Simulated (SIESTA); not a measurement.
Crystal: Nd.

```
Nd
1.0
     0.00000    2.60492    2.60492
     2.60492    0.00000    2.60492
     2.60492    2.60492    0.00000
Nd
1
Direct
  0.00000 0.00000 0.00000
```

This isn't the form of Nd at room conditions, which is double hcp.

| Quantity | Value |
| --- | --- |
| Program | SIESTA 5.4.2 |
| Task | single point |
| Functional | PBE |
| Potentials or basis | PseudoDojo 3+ lanthanides (4f in the core) (PBE files) |
| Basis | DZP (energy shift 0.002 Ry; radii capped at 9.5 bohr) |
| Grid cutoff | 800 Ry |
| Energy shift | 0.002 Ry |
| k mesh | 9 × 9 × 9 |
| Occupations | fermi-dirac, width 0.05 eV |
| Spin | collinear spin, ferromagnetic start |
| Starting moments | [3.0] μB |

On this cell: pressure 0.6 GPa; net moment 0.00 μB per cell; band gap on the k mesh none (metal or under the smearing width).

The same run follows on a disturbed copy (cell strained at random at fixed volume):

```xyz
1
Lattice="-0.0240 2.6273 2.5435 2.5845 -0.0414 2.5608 2.5778 2.6378 -0.0346" Properties=species:S:1:pos:R:3 pbc="T T T"
Nd   -0.0282   -0.0291   -0.0191
```

Problem. What changes?

Solution. The energy (extrapolated to zero smearing) moves by +2.9 meV/atom; pressure 0.6 GPa; net moment 0.00 μB per cell; band gap on the k mesh none (metal or under the smearing width).

Stress tensor (GPa, compression positive):
```
0.72 0.33 0.18
0.33 0.28 0.56
0.18 0.56 0.89
```

Caveats: the magnetic or orbital state may not be the lowest; semicore shells carry a single zeta, which can move pressures by several GPa and volumes by a few percent; spin-orbit coupling is left out, which moves the levels of the heavy elements; the 4f electrons are frozen in the core as for a trivalent ion, so they carry no moment and show no levels; the basis of atomic orbitals isn't converged, which shifts pressures, moduli and gaps.

Cost: of two timed runs behind this (PBE single point), the shorter needed 67 s of wall time and the longer 80 s, on one thread of Intel Xeon 6975P-C (Granite Rapids). Launch command of the longer: `siesta Nd.fdf > Nd.out 2>&1`. The hosts were shared with other jobs, which can slow a run.
